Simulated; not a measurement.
# RbCl: the effect of functional

Crystal: RbCl.

```xyz
2
Lattice="0.0000 3.2957 3.2957 3.2957 0.0000 3.2957 3.2957 3.2957 0.0000" Properties=species:S:1:pos:R:3 pbc="T T T"
Rb    0.0000    0.0000    0.0000
Cl    3.2957    3.2957    3.2957
```

The cell isn't the ideal one: volume scaled by 1.02.

Alike in all runs:

* Program: an electronic-structure code
* Task: single point
* Potentials or basis: all-electron LAPW, scalar-relativistic
* Cutoff: 128 eV (chosen from the basis error)
* Basis error allowed: 0.001 eV/atom
* k mesh: 7 × 7 × 7
* Occupations: fermi-dirac, width 0.05 eV
* Spin: no spin polarisation

| functional | gap on the mesh (eV) | pressure (GPa) |
| --- | --- | --- |
| LDA | 4.54 | -1.7 |
| PBEsol | 4.83 | -0.3 |
| r2SCAN | ? | ? |

Question: What does the run with functional r2SCAN give?

Answer: gap on the mesh 5.58 eV; pressure 0.2 GPa.

Caveats: an odd mesh through Γ misses points on the zone boundary, where band edges often lie.

Runs at the PBE level aren't shown here.

Wall time of the runs with 2 atoms in the input: LDA single point, 3.7 s; PBEsol single point, 4 s; r2SCAN single point, 5.6 s. They ran on one thread of Arm Neoverse V1. Each time covers all that its run computed. The hosts were shared, so the times are rough. The program was a development build.
